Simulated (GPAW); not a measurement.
# PbF2 (Fluorocronite) (Fm-3m) in GPAW: a series of runs, part 2 of 2

GPAW 26.7.0.

### 3 Relaxation of cell and atoms, PBEsol

run.py reads:

```python
from ase import Atoms
from ase.filters import FrechetCellFilter
from ase.io import write
from ase.optimize import BFGS
from gpaw import GPAW, PW, setup_paths

setup_paths.insert(0, '.')

atoms = Atoms(['Pb', 'F', 'F'],
              cell=[[0.0, 2.96366, 2.96366],
                    [2.96366, 0.0, 2.96366],
                    [2.96366, 2.96366, 0.0]],
              scaled_positions=[[0.0, 0.0, 0.0],
                                [0.75, 0.75, 0.75],
                                [0.25, 0.25, 0.25]],
              pbc=True)

calc = GPAW(mode=PW(800),
            xc='PBEsol',
            kpts={'size': (8, 8, 8), 'gamma': True},
            occupations={'name': 'fermi-dirac', 'width': 0.05},
            nbands=25,
            convergence={'density': 1e-05, 'forces': 0.0001},
            maxiter=150,
            txt='gpaw.txt')
atoms.calc = calc
opt = BFGS(FrechetCellFilter(atoms), trajectory='relax.traj', logfile='-')
done = opt.run(fmax=0.02, steps=60)
calc.write('gs.gpw')
write('result.traj', atoms)
print('Converged:', done)
print('Cell:', atoms.cell.cellpar().round(4))
print('Volume:', round(atoms.get_volume(), 4))
print(atoms.get_scaled_positions().round(5))
```

Potentials or basis: PAW data sets generated in the run's folder for this functional, pw.

Started as:

```bash
> gpaw-setup -f PBEsol F Pb
> OMP_NUM_THREADS=1 python run.py
```

gpaw.txt:

```text
__  _  _
 | _ |_)|_||  |
 |__||  | ||/\| - 26.7.0

Input parameters:
  mode=PW(ecut=800.0),
  convergence={'density': 1e-05, 'forces': 0.0001},
  kpts=MonkhorstPack(size=(8, 8, 8), gamma=True),
  maxiter=150,
  nbands=25,
  occupations=Occupations(name='fermi-dirac', width=0.05),
  xc=XC(name='PBEsol')

Diagonalizing LCAO Hamiltonian
Converting LCAO to pw mode

                     F

            F

       Pb

Atoms  # Å, Bohr magnetons
|   | symbol |        x |        y |        z |    initial magnetic moments |
|---|--------|----------|----------|----------|-----------------------------|
| 0 |     Pb | 0.000000 | 0.000000 | 0.000000 | ( 0.0000,  0.0000,  0.0000) |
| 1 |      F | 4.445490 | 4.445490 | 4.445490 | ( 0.0000,  0.0000,  0.0000) |
| 2 |      F | 1.481830 | 1.481830 | 1.481830 | ( 0.0000,  0.0000,  0.0000) |

Unit cell  # Å
| periodic |        x |        y |        z |  lengths |    angles |
|----------|----------|----------|----------|----------|-----------|
|      yes | 0.000000 | 2.963660 | 2.963660 | 4.191248 | 60.000000 |
|      yes | 2.963660 | 0.000000 | 2.963660 | 4.191248 | 60.000000 |
|      yes | 2.963660 | 2.963660 | 0.000000 | 4.191248 | 60.000000 |

Number of symmetries: 48
Symmetry operations  # r_c * U_cc + t_c -> r_c
|    | kind |            matrix            |
|----|------|------------------------------|
|  0 |  σ   |  1, 0, 0,  1, 0,-1,  1,-1, 0 |
|  1 |  C2  |  1, 0, 0,  1,-1, 0,  1, 0,-1 |
|  2 |  E   |  1, 0, 0,  0, 1, 0,  0, 0, 1 |
|  3 |  σ   |  1, 0, 0,  0, 0, 1,  0, 1, 0 |
|  4 |  C4  |  1, 0,-1,  1, 0, 0,  1,-1, 0 |
|  5 |  S6  |  1, 0,-1,  1,-1, 0,  1, 0, 0 |
|  6 |  σ   |  1, 0,-1,  0, 1,-1,  0, 0,-1 |
|  7 |  C3  |  1, 0,-1,  0, 0,-1,  0, 1,-1 |
|  8 |  S6  |  1,-1, 0,  1, 0, 0,  1, 0,-1 |
|  9 |  C4  |  1,-1, 0,  1, 0,-1,  1, 0, 0 |
| 10 |  C3  |  1,-1, 0,  0,-1, 1,  0,-1, 0 |
| 11 |  σ   |  1,-1, 0,  0,-1, 0,  0,-1, 1 |
| 12 |  σ   |  0, 1, 0,  1, 0, 0,  0, 0, 1 |
| 13 |  C4  |  0, 1, 0,  0, 1,-1, -1, 1, 0 |
| 14 |  C3  |  0, 1, 0,  0, 0, 1,  1, 0, 0 |
| 15 |  S6  |  0, 1, 0, -1, 1, 0,  0, 1,-1 |
| 16 |  C2  |  0, 1,-1,  1, 0,-1,  0, 0,-1 |
| 17 |  σ   |  0, 1,-1,  0, 1, 0, -1, 1, 0 |
| 18 |  S4  |  0, 1,-1,  0, 0,-1,  1, 0,-1 |
| 19 |  C4  |  0, 1,-1, -1, 1, 0,  0, 1, 0 |
| 20 |  C3  |  0, 0, 1,  1, 0, 0,  0, 1, 0 |
| 21 |  σ   |  0, 0, 1,  0, 1, 0,  1, 0, 0 |
[... 202 lines left out ...]
|         10 |        -0.114 |     2.000 |
|         11 |         0.385 |     2.000 |
[... 8 lines left out ...]
|         20 |        19.718 |     0.000 |
|         21 |        19.718 |     0.000 |
|        ... |               |           |
|         24 |        19.882 |     0.000 |

Gap: 4.235 eV
Transition (v -> c):
  (s=0, k=16, n=13, [0.50, 0.25, -0.25]) -> (s=0, k=24, n=14, [0.50, 0.50, 0.00])
Direct/indirect transitions are different
Direct gap: 4.385 eV
Transition at: (s=0, k=24, n=13, [0.50, 0.50, 0.00])

Stress tensor  # eV/Ang^3
|         x |         y |        z |
|-----------|-----------|----------|
|  0.015418 | -0.000000 | 0.000000 |
| -0.000000 |  0.015418 | 0.000000 |
|  0.000000 |  0.000000 | 0.015418 |

Forces  # eV/Ang
|        x |        y |        z |
|----------|----------|----------|
|  0.00000 | -0.00000 | -0.00000 |  # Pb   0
|  0.00000 |  0.00000 | -0.00000 |  # F    1
| -0.00000 |  0.00000 |  0.00000 |  # F    2

Interpolating wave functions to new cell

                     F

            F

       Pb

Atoms  # Å, Bohr magnetons
|   | symbol |        x |         y |         z |    initial magnetic moments |
|---|--------|----------|-----------|-----------|-----------------------------|
| 0 |     Pb | 0.000000 | -0.000000 | -0.000000 | ( 0.0000,  0.0000,  0.0000) |
| 1 |      F | 4.439830 |  4.439830 |  4.439830 | ( 0.0000,  0.0000,  0.0000) |
| 2 |      F | 1.479943 |  1.479943 |  1.479943 | ( 0.0000,  0.0000,  0.0000) |

Unit cell  # Å
| periodic |        x |         y |         z |  lengths |    angles |
|----------|----------|-----------|-----------|----------|-----------|
|      yes | 0.000000 |  2.959886 |  2.959886 | 4.185911 | 60.000000 |
|      yes | 2.959886 | -0.000000 |  2.959886 | 4.185911 | 60.000000 |
|      yes | 2.959886 |  2.959886 | -0.000000 | 4.185911 | 60.000000 |

Number of symmetries: 48
Symmetry operations  # r_c * U_cc + t_c -> r_c
|    | kind |            matrix            |
|----|------|------------------------------|
|  0 |  σ   |  1, 0, 0,  1, 0,-1,  1,-1, 0 |
|  1 |  C2  |  1, 0, 0,  1,-1, 0,  1, 0,-1 |
|  2 |  E   |  1, 0, 0,  0, 1, 0,  0, 0, 1 |
|  3 |  σ   |  1, 0, 0,  0, 0, 1,  0, 1, 0 |
|  4 |  C4  |  1, 0,-1,  1, 0, 0,  1,-1, 0 |
|  5 |  S6  |  1, 0,-1,  1,-1, 0,  1, 0, 0 |
|  6 |  σ   |  1, 0,-1,  0, 1,-1,  0, 0,-1 |
|  7 |  C3  |  1, 0,-1,  0, 0,-1,  0, 1,-1 |
|  8 |  S6  |  1,-1, 0,  1, 0, 0,  1, 0,-1 |
|  9 |  C4  |  1,-1, 0,  1, 0,-1,  1, 0, 0 |
| 10 |  C3  |  1,-1, 0,  0,-1, 1,  0,-1, 0 |
| 11 |  σ   |  1,-1, 0,  0,-1, 0,  0,-1, 1 |
| 12 |  σ   |  0, 1, 0,  1, 0, 0,  0, 0, 1 |
| 13 |  C4  |  0, 1, 0,  0, 1,-1, -1, 1, 0 |
| 14 |  C3  |  0, 1, 0,  0, 0, 1,  1, 0, 0 |
| 15 |  S6  |  0, 1, 0, -1, 1, 0,  0, 1,-1 |
| 16 |  C2  |  0, 1,-1,  1, 0,-1,  0, 0,-1 |
| 17 |  σ   |  0, 1,-1,  0, 1, 0, -1, 1, 0 |
| 18 |  S4  |  0, 1,-1,  0, 0,-1,  1, 0,-1 |
| 19 |  C4  |  0, 1,-1, -1, 1, 0,  0, 1, 0 |
| 20 |  C3  |  0, 0, 1,  1, 0, 0,  0, 1, 0 |
| 21 |  σ   |  0, 0, 1,  0, 1, 0,  1, 0, 0 |
[... 200 lines left out ...]
|         10 |        -0.090 |     2.000 |
|         11 |         0.410 |     2.000 |
[... 8 lines left out ...]
|         20 |        19.793 |     0.000 |
|         21 |        19.793 |     0.000 |
|        ... |               |           |
|         24 |        19.948 |     0.000 |

Gap: 4.234 eV
Transition (v -> c):
  (s=0, k=16, n=13, [0.50, 0.25, -0.25]) -> (s=0, k=24, n=14, [0.50, 0.50, 0.00])
Direct/indirect transitions are different
Direct gap: 4.385 eV
Transition at: (s=0, k=24, n=13, [0.50, 0.50, 0.00])

Stress tensor  # eV/Ang^3
|         x |         y |         z |
|-----------|-----------|-----------|
|  0.013766 |  0.000000 | -0.000000 |
|  0.000000 |  0.013766 | -0.000000 |
| -0.000000 | -0.000000 |  0.013766 |

Forces  # eV/Ang
|        x |        y |        z |
|----------|----------|----------|
| -0.00000 | -0.00000 |  0.00000 |  # Pb   0
|  0.00000 | -0.00000 | -0.00000 |  # F    1
|  0.00000 | -0.00000 |  0.00000 |  # F    2

Interpolating wave functions to new cell

                     F

            F

       Pb

Atoms  # Å, Bohr magnetons
|   | symbol |        x |         y |         z |    initial magnetic moments |
|---|--------|----------|-----------|-----------|-----------------------------|
| 0 |     Pb | 0.000000 | -0.000000 | -0.000000 | ( 0.0000,  0.0000,  0.0000) |
| 1 |      F | 4.394546 |  4.394546 |  4.394546 | ( 0.0000,  0.0000,  0.0000) |
| 2 |      F | 1.464849 |  1.464849 |  1.464849 | ( 0.0000,  0.0000,  0.0000) |

Unit cell  # Å
| periodic |        x |        y |        z |  lengths |    angles |
|----------|----------|----------|----------|----------|-----------|
|      yes | 0.000000 | 2.929698 | 2.929698 | 4.143218 | 60.000000 |
|      yes | 2.929698 | 0.000000 | 2.929698 | 4.143218 | 60.000000 |
|      yes | 2.929698 | 2.929698 | 0.000000 | 4.143218 | 60.000000 |

Number of symmetries: 48
Symmetry operations  # r_c * U_cc + t_c -> r_c
|    | kind |            matrix            |
|----|------|------------------------------|
|  0 |  σ   |  1, 0, 0,  1, 0,-1,  1,-1, 0 |
|  1 |  C2  |  1, 0, 0,  1,-1, 0,  1, 0,-1 |
|  2 |  E   |  1, 0, 0,  0, 1, 0,  0, 0, 1 |
|  3 |  σ   |  1, 0, 0,  0, 0, 1,  0, 1, 0 |
|  4 |  C4  |  1, 0,-1,  1, 0, 0,  1,-1, 0 |
|  5 |  S6  |  1, 0,-1,  1,-1, 0,  1, 0, 0 |
|  6 |  σ   |  1, 0,-1,  0, 1,-1,  0, 0,-1 |
|  7 |  C3  |  1, 0,-1,  0, 0,-1,  0, 1,-1 |
|  8 |  S6  |  1,-1, 0,  1, 0, 0,  1, 0,-1 |
|  9 |  C4  |  1,-1, 0,  1, 0,-1,  1, 0, 0 |
| 10 |  C3  |  1,-1, 0,  0,-1, 1,  0,-1, 0 |
| 11 |  σ   |  1,-1, 0,  0,-1, 0,  0,-1, 1 |
| 12 |  σ   |  0, 1, 0,  1, 0, 0,  0, 0, 1 |
| 13 |  C4  |  0, 1, 0,  0, 1,-1, -1, 1, 0 |
| 14 |  C3  |  0, 1, 0,  0, 0, 1,  1, 0, 0 |
| 15 |  S6  |  0, 1, 0, -1, 1, 0,  0, 1,-1 |
| 16 |  C2  |  0, 1,-1,  1, 0,-1,  0, 0,-1 |
| 17 |  σ   |  0, 1,-1,  0, 1, 0, -1, 1, 0 |
| 18 |  S4  |  0, 1,-1,  0, 0,-1,  1, 0,-1 |
| 19 |  C4  |  0, 1,-1, -1, 1, 0,  0, 1, 0 |
| 20 |  C3  |  0, 0, 1,  1, 0, 0,  0, 1, 0 |
| 21 |  σ   |  0, 0, 1,  0, 1, 0,  1, 0, 0 |
[... 201 lines left out ...]
|         10 |         0.112 |     2.000 |
|         11 |         0.618 |     2.000 |
[... 8 lines left out ...]
|         20 |        20.406 |     0.000 |
|         21 |        20.406 |     0.000 |
|        ... |               |           |
|         24 |        20.484 |     0.000 |

Gap: 4.221 eV
Transition (v -> c):
  (s=0, k=16, n=13, [0.50, 0.25, -0.25]) -> (s=0, k=24, n=14, [0.50, 0.50, 0.00])
Direct/indirect transitions are different
Direct gap: 4.375 eV
Transition at: (s=0, k=24, n=13, [0.50, 0.50, 0.00])

Stress tensor  # eV/Ang^3
|         x |         y |         z |
|-----------|-----------|-----------|
| -0.000727 | -0.000000 |  0.000000 |
| -0.000000 | -0.000727 |  0.000000 |
|  0.000000 |  0.000000 | -0.000727 |

Forces  # eV/Ang
|        x |        y |        z |
|----------|----------|----------|
| -0.00000 |  0.00000 |  0.00000 |  # Pb   0
| -0.00000 | -0.00000 | -0.00000 |  # F    1
|  0.00000 |  0.00000 |  0.00000 |  # F    2

# Writing to gs.gpw (mode='')
```

It took 2 min on 1 thread of Arm Neoverse V1, shared host; peak memory 0.24 GiB.

Results:

```
Free energy                            : -15.0576 eV
Relaxed volume                         : 16.76 Å³/atom
Relaxed cell                           : a = 4.143 Å, b = 4.143 Å, c = 4.143 Å, α = 60.00°, β = 60.00°, γ = 60.00°
Space group after relaxing (to 0.05 Å) : Fm-3m (No. 225)
Energy gained by relaxing              : -0.1 meV/atom
Ionic steps                            : 3
Pressure after relaxing                : 0.1 GPa
Band gap on the k mesh                 : 4.22 eV, indirect (least direct gap 4.38 eV)
```

The path:
| step | energy change (eV) | largest force (eV/Å) | pressure (GPa) | volume (Å³) |
| --- | --- | --- | --- | --- |
| 1 | 0.0000 | 0.0000 | -2.47 | 52.06 |
| 2 | -0.0014 | 0.0000 | -2.21 | 51.86 |
| 3 | 0.0003 | 0.0000 | 0.12 | 50.29 |

Final structure:
```yaml
crystal:
  lattice:
    - [0.00000, 2.92970, 2.92970]
    - [2.92970, 0.00000, 2.92970]
    - [2.92970, 2.92970, 0.00000]
  atoms:
    - { symbol: Pb, position: [0.00000, 0.00000, 0.00000] }
    - { symbol: F, position: [0.75000, 0.75000, 0.75000] }
    - { symbol: F, position: [0.25000, 0.25000, 0.25000] }
```

Caveat: the real-space grid changes only in steps as the cell moves; spin-orbit coupling is left out, which as a rule narrows the gap of such compounds by several tenths of an eV.

### 4 Relaxation of cell and atoms, PBEsol+D3

run.py: that of step 3 with these lines changed.

```diff
@@ -1,2 +1,3 @@
 from ase import Atoms
+from ase.calculators.mixing import SumCalculator
 from ase.filters import FrechetCellFilter
@@ -4,2 +5,3 @@
 from ase.optimize import BFGS
+from dftd3.ase import DFTD3
 from gpaw import GPAW, PW, setup_paths
@@ -25,3 +27,3 @@
             txt='gpaw.txt')
-atoms.calc = calc
+atoms.calc = SumCalculator([calc, DFTD3(method='pbesol', damping='d3zero')])
 opt = BFGS(FrechetCellFilter(atoms), trajectory='relax.traj', logfile='-')
```

Potentials or basis: PAW data sets generated in the run's folder for this functional, pw.

Started as:

```bash
> gpaw-setup -f PBEsol F Pb
> OMP_NUM_THREADS=1 python run.py
```

gpaw.txt:

```text
__  _  _
 | _ |_)|_||  |
 |__||  | ||/\| - 26.7.0

Input parameters:
  mode=PW(ecut=800.0),
  convergence={'density': 1e-05, 'forces': 0.0001},
  kpts=MonkhorstPack(size=(8, 8, 8), gamma=True),
  maxiter=150,
  nbands=25,
  occupations=Occupations(name='fermi-dirac', width=0.05),
  xc=XC(name='PBEsol')

Diagonalizing LCAO Hamiltonian
Converting LCAO to pw mode

                     F

            F

       Pb

Atoms  # Å, Bohr magnetons
|   | symbol |        x |        y |        z |    initial magnetic moments |
|---|--------|----------|----------|----------|-----------------------------|
[... 571 lines left out ...]
| 1 |      F | 4.382652 |  4.382652 | 4.382652 | ( 0.0000,  0.0000,  0.0000) |
| 2 |      F | 1.460884 |  1.460884 | 1.460884 | ( 0.0000,  0.0000,  0.0000) |

Unit cell  # Å
| periodic |        x |        y |        z |  lengths |    angles |
|----------|----------|----------|----------|----------|-----------|
|      yes | 0.000000 | 2.921768 | 2.921768 | 4.132004 | 60.000000 |
|      yes | 2.921768 | 0.000000 | 2.921768 | 4.132004 | 60.000000 |
|      yes | 2.921768 | 2.921768 | 0.000000 | 4.132004 | 60.000000 |

Number of symmetries: 48
Symmetry operations  # r_c * U_cc + t_c -> r_c
|    | kind |            matrix            |
|----|------|------------------------------|
|  0 |  σ   |  1, 0, 0,  1, 0,-1,  1,-1, 0 |
|  1 |  C2  |  1, 0, 0,  1,-1, 0,  1, 0,-1 |
|  2 |  E   |  1, 0, 0,  0, 1, 0,  0, 0, 1 |
|  3 |  σ   |  1, 0, 0,  0, 0, 1,  0, 1, 0 |
|  4 |  C4  |  1, 0,-1,  1, 0, 0,  1,-1, 0 |
|  5 |  S6  |  1, 0,-1,  1,-1, 0,  1, 0, 0 |
|  6 |  σ   |  1, 0,-1,  0, 1,-1,  0, 0,-1 |
|  7 |  C3  |  1, 0,-1,  0, 0,-1,  0, 1,-1 |
|  8 |  S6  |  1,-1, 0,  1, 0, 0,  1, 0,-1 |
[... 229 lines left out ...]
Gap: 4.216 eV
Transition (v -> c):
  (s=0, k=16, n=13, [0.50, 0.25, -0.25]) -> (s=0, k=24, n=14, [0.50, 0.50, 0.00])
Direct/indirect transitions are different
Direct gap: 4.373 eV
Transition at: (s=0, k=24, n=13, [0.50, 0.50, 0.00])

Stress tensor  # eV/Ang^3
|         x |         y |         z |
|-----------|-----------|-----------|
| -0.004938 | -0.000000 | -0.000000 |
| -0.000000 | -0.004938 |  0.000000 |
| -0.000000 |  0.000000 | -0.004938 |

Forces  # eV/Ang
|        x |        y |        z |
|----------|----------|----------|
|  0.00000 | -0.00000 | -0.00000 |  # Pb   0
| -0.00000 | -0.00000 |  0.00000 |  # F    1
| -0.00000 | -0.00000 |  0.00000 |  # F    2

# Writing to gs.gpw (mode='')
```

It took 1.9 min on 1 thread of Arm Neoverse V1, shared host; peak memory 0.25 GiB.

Results:

```
Free energy                            : -15.3145 eV
Relaxed volume                         : 16.63 Å³/atom
Relaxed cell                           : a = 4.132 Å, b = 4.132 Å, c = 4.132 Å, α = 60.00°, β = 60.00°, γ = 60.00°
Space group after relaxing (to 0.05 Å) : Fm-3m (No. 225)
Energy gained by relaxing              : 1.0 meV/atom
Ionic steps                            : 3
Pressure after relaxing                : 0.2 GPa
Band gap on the k mesh                 : 4.22 eV, indirect (least direct gap 4.37 eV)
Dispersion energy per atom             : -0.087 eV
```

The path:
```
step  energy change (eV)  largest force (eV/Å)  pressure (GPa)  volume (Å³)
   1              0.0000                0.0000           -2.98        52.06
   2             -0.0023                0.0000           -2.67        51.82
   3             -0.0031                0.0000            0.17        49.88
```

Final structure:
```xyz
3
Lattice="0.0000 2.9218 2.9218 2.9218 0.0000 2.9218 2.9218 2.9218 0.0000" Properties=species:S:1:pos:R:3 pbc="T T T"
Pb    0.0000    0.0000    0.0000
F     4.3827    4.3827    4.3827
F     1.4609    1.4609    1.4609
```

Levels at points of the mesh, in eV from the valence-band top:
```tsv
k point	band 10	band 11	band 12	band 13	band 14	band 15	band 16	band 17	band 18	band 19
(0.00, 0.00, 0.00)	-2.82	-2.82	-2.31	-2.31	-2.31	6.62	6.62	6.62	10.60	14.99
(0.50, 0.50, 0.00)	-4.02	-1.86	-1.84	-1.84	-0.16	4.22	7.90	7.90	8.66	14.16
(0.50, 0.50, 0.50)	-3.08	-3.08	-2.47	-2.47	-0.06	4.86	7.63	7.63	13.09	13.62
```

Caveat: the real-space grid changes only in steps as the cell moves; spin-orbit coupling is left out, which as a rule narrows the gap of such compounds by several tenths of an eV. A k mesh can miss the band edges.

### 5 Relaxation of cell and atoms, PBEsol+D3(BJ)

run.py: that of step 4 with these lines changed.

```diff
@@ -27,3 +27,3 @@
             txt='gpaw.txt')
-atoms.calc = SumCalculator([calc, DFTD3(method='pbesol', damping='d3zero')])
+atoms.calc = SumCalculator([calc, DFTD3(method='pbesol', damping='d3bj')])
 opt = BFGS(FrechetCellFilter(atoms), trajectory='relax.traj', logfile='-')
```

Started as:

```bash
> gpaw-setup -f PBEsol F Pb
> OMP_NUM_THREADS=1 python run.py
```

It took 2.5 min on 1 thread of Arm Neoverse V1, shared host; peak memory 0.25 GiB.

It converged, with:

* Free energy: -15.4918 eV
* Relaxed volume: 16.50 Å³/atom
* Relaxed cell: a = 4.121 Å, b = 4.121 Å, c = 4.121 Å, α = 60.00°, β = 60.00°, γ = 60.00°
* Space group after relaxing (to 0.05 Å): Fm-3m (No. 225)
* Energy gained by relaxing: 4.1 meV/atom
* Ionic steps: 4
* Pressure after relaxing: 0.0 GPa
* Band gap on the k mesh: 4.21 eV, indirect (least direct gap 4.37 eV)
* Dispersion energy per atom: -0.148 eV

The path:
```tsv
step	energy change (eV)	largest force (eV/Å)	pressure (GPa)	volume (Å³)
1	0.0000	0.0000	-3.81	52.06
2	-0.0046	0.0000	-3.42	51.75
3	-0.0106	0.0000	0.29	49.31
4	-0.0123	0.0000	-0.02	49.49
```

Final structure:
```
Pb F
1.0
     0.00000    2.91404    2.91404
     2.91404    0.00000    2.91404
     2.91404    2.91404    0.00000
Pb F
1 2
Direct
  0.00000 0.00000 0.00000
  0.75000 0.75000 0.75000
  0.25000 0.25000 0.25000
```

Levels at points of the mesh, in eV from the valence-band top:
```tsv
k point	band 10	band 11	band 12	band 13	band 14	band 15	band 16	band 17	band 18	band 19
(0.00, 0.00, 0.00)	-2.88	-2.88	-2.37	-2.37	-2.37	6.63	6.63	6.63	10.61	15.01
(0.50, 0.50, 0.00)	-4.10	-1.91	-1.89	-1.89	-0.16	4.21	7.93	7.93	8.64	14.19
(0.50, 0.50, 0.50)	-3.14	-3.14	-2.53	-2.53	-0.07	4.85	7.65	7.65	13.09	13.63
```

Caveat: the real-space grid changes only in steps as the cell moves; spin-orbit coupling is left out, which as a rule narrows the gap of such compounds by several tenths of an eV.

### 6 The runs side by side

| task | level | potentials or basis | cell | k mesh | cutoff (eV) | maxiter | convergence | optimizer | fmax | max steps | gap on the mesh (eV) | pressure (GPa) | relaxed volume (Å³/atom) |
| --- | --- | --- | --- | --- | --- | --- | --- | --- | --- | --- | --- | --- | --- |
| single point | PBE | GPAW PAW data sets (gpaw-data 1.2.1), pw | as given | 6 × 6 × 6 | 600 | 120 | default | - | - | - | 4.37 | 2.4 | - |
| relaxation of cell and atoms | PBEsol | PAW data sets generated in the run's folder for this functional, pw | relaxed | 8 × 8 × 8 | 800 | 150 | density=1e-05 forces=0.0001 | BFGS | 0.02 eV/Å | 60 | 4.22 | 0.1 | 16.76 |
| relaxation of cell and atoms | PBEsol+D3 | PAW data sets generated in the run's folder for this functional, pw | relaxed | 8 × 8 × 8 | 800 | 150 | density=1e-05 forces=0.0001 | BFGS | 0.02 eV/Å | 60 | 4.22 | 0.2 | 16.63 |
| relaxation of cell and atoms | PBEsol+D3(BJ) | PAW data sets generated in the run's folder for this functional, pw | relaxed | 8 × 8 × 8 | 800 | 150 | density=1e-05 forces=0.0001 | BFGS | 0.02 eV/Å | 60 | 4.21 | 0.0 | 16.50 |

Alike in all rows: no spin polarisation; smearing fermi-dirac 0.05 eV.

Caveats: spin-orbit coupling is left out, which as a rule narrows the gap of such compounds by several tenths of an eV; the real-space grid changes only in steps as the cell moves (some runs); the cutoff is short for stress and forces, so pressures can be off by a GPa or more (some runs).

Absolute energies hang on the potentials; compare differences alone.
